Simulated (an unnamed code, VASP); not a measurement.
NaHF2: VASP beside the unnamed code

```xyz
4
Lattice="1.7376 1.0032 4.6076 -1.7376 1.0032 4.6076 0.0000 -2.0064 4.6076" Properties=species:S:1:pos:R:3 pbc="T T T"
Na    0.0000    0.0000    0.0000
H     0.0000    0.0000    6.9115
F     0.0000    0.0000    5.7678
F     0.0000    0.0000    8.0551
```

Alike in both runs: task single point; functional r2SCAN; k mesh 9 × 9 × 9; occupations gaussian, width 0.02 eV; no spin polarisation.

|  | VASP | unnamed code |
| --- | --- | --- |
| version | VASP 6.6.1 | unnamed code |
| potentials or method | VASP PAW PBE potentials, release 64 (Na_pv, H, F) | scalar-relativistic, plane waves, PAW |
| plane-wave cutoff (eV) | 520 | 500 |
| valence electrons in the cell | 22 | 24 |

```tsv
	VASP	unnamed code	unnamed code less VASP
gap on the k mesh at the Fermi level (eV)	7.69	7.69	-0.002
least direct gap on the mesh (eV)	7.79	7.77	-0.017
pressure (GPa)	-1.9	-1.6	+0.33
largest component of the traceless stress (GPa)	0.36	0.99	+0.635
rms of the force components (eV/Å)	0.018	0.061	+0.0430
```

Atom by atom the forces differ by 0.043 eV/Å (rms over components). With one functional, cell and mesh, what is left measures potentials, basis and numerics. The two sets of potentials don't hold the same shells in valence.

Caveats: the PAW data sets were made with another functional, which shifts forces and pressure a little (VASP); an odd mesh through Γ misses points on the zone boundary, where band edges often lie.
